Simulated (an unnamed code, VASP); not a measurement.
# BaTe in VASP and in the unnamed code

```
CELL_PARAMETERS angstrom
0.00000 3.47096 3.47096
3.47096 0.00000 3.47096
3.47096 3.47096 0.00000
ATOMIC_POSITIONS crystal
Ba 0.00000 0.00000 0.00000
Te 0.50000 0.50000 0.50000
```

Alike in both runs: task single point; functional PBEsol; k mesh 8 × 8 × 8; occupations gaussian, width 0.02 eV; no spin polarisation.

```csv
,VASP,unnamed code
version,VASP 6.6.1,unnamed code
potentials or method,"VASP PAW PBE potentials, release 64 (Ba_sv, Te)","scalar-relativistic, plane waves, PAW"
plane-wave cutoff (eV),520,420
valence electrons in the cell,16,26
```

VASP gave:

```
gap on the k mesh at the Fermi level (eV) : 1.37
least direct gap on the mesh (eV)         : 1.76
pressure (GPa)                            : 0.4
```

Q: Estimate the unnamed code's values.

A: gap on the k mesh at the Fermi level (eV): 1.46; least direct gap on the mesh (eV): 1.82; pressure (GPa): 0.0.

The two sets of potentials don't hold the same shells in valence.

Caveats: the PAW data sets were made with another functional, which shifts forces and pressure a little (VASP); spin-orbit coupling is left out, which moves the levels of the heavy elements. A k mesh can miss the band edges.
